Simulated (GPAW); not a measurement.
Crystal: BaS.

```
CELL_PARAMETERS angstrom
0.00000 3.19375 3.19375
3.19375 0.00000 3.19375
3.19375 3.19375 0.00000
ATOMIC_POSITIONS crystal
Ba 0.00000 0.00000 0.00000
S 0.50000 0.50000 0.50000
```

| Item | Value |
| --- | --- |
| Program | GPAW 26.7.0 |
| Task | relaxation of cell and atoms |
| Functional | RPBE |
| Potentials or basis | the program's PAW data sets (release 1.2.1) made for this functional |
| Cutoff | 600 eV |
| Basis | pw |
| k mesh | 7 × 7 × 7 |
| Occupations | fermi-dirac, width 0.05 eV |
| Spin | no spin polarisation |

At the start: pressure 2.8 GPa; volume 32.58 Å³/atom.

**Question.** How do energy, volume and symmetry change on relaxing?

**Answer.** Over 3 steps the energy falls by 18.8 meV/atom and the volume is 34.66 Å³/atom (+6.4 %); space group Fm-3m (No. 225, to 0.05 Å).

The path:
| step | energy change (eV) | largest force (eV/Å) | pressure (GPa) | volume (Å³) |
| --- | --- | --- | --- | --- |
| 1 | 0.0000 | 0.0000 | 2.82 | 65.15 |
| 2 | -0.0129 | 0.0000 | 2.23 | 65.96 |
| 3 | -0.0375 | 0.0000 | 0.15 | 69.32 |

Final structure:
```
Ba S
1.0
     0.00000    3.26039    3.26039
     3.26039    0.00000    3.26039
     3.26039    3.26039    0.00000
Ba S
1 1
Direct
  0.00000 0.00000 0.00000
  0.50000 0.50000 0.50000
```

Caveat: the real-space grid changes only in steps as the cell moves.

The RPBE cell relaxation behind this (2 atoms in its input) took 48 s on one thread of Arm Neoverse V1. The host was shared with other jobs, which can slow a run.
